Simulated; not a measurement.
Runs of the program on Cr. The structure is hexagonal, space group P6_3/mmc (No. 194). The conventional cell has a = 2.714 Å, b = 2.714 Å, c = 4.410 Å, α = 90.00°, β = 90.00°, γ = 120.00°. Cr (site symmetry -6m2) is surrounded by 12 Cr at 2.71 Å. This isn't the form of Cr at room conditions, which is bcc.

```csv
level,gap on the mesh (eV),pressure (GPa),moment (μB)
RPBE,none,(a),0.00
LDA,none,-38.3,1.11
revPBE,none,-6.5,0.00
PBEsol,none,-32.1,1.64
```

Alike in all rows: task band structure; potentials or basis built-in PAW; spin collinear, ferromagnetic start; cell as given; k mesh 11 × 11 × 6; cutoff (eV) 420; smearing fermi-dirac 0.05 eV.

**Question.** Estimate the missing entries.

**Answer.** (a) -4.6.

Caveats: the PAW data sets come from PBE, with cores solved anew for the run's functional, which leaves a small shift of forces and pressure; the starting moments weren't kept (some runs); the pressure on the cell as given is tens of GPa (some runs).

A gap of «none» marks a metal or a gap under the smearing width.

Runs at the PBE level aren't shown here.

Wall time of the runs with 2 atoms in the input: LDA band structure, 10 s; PBEsol band structure, 26 s; RPBE band structure, 2 min; revPBE band structure, 2 min. They ran on 2 threads of Intel Xeon at 2.5 GHz (Skylake/Cascade Lake). This isn't a like-for-like benchmark. The hosts were shared, so the times are rough. The program was a development build.
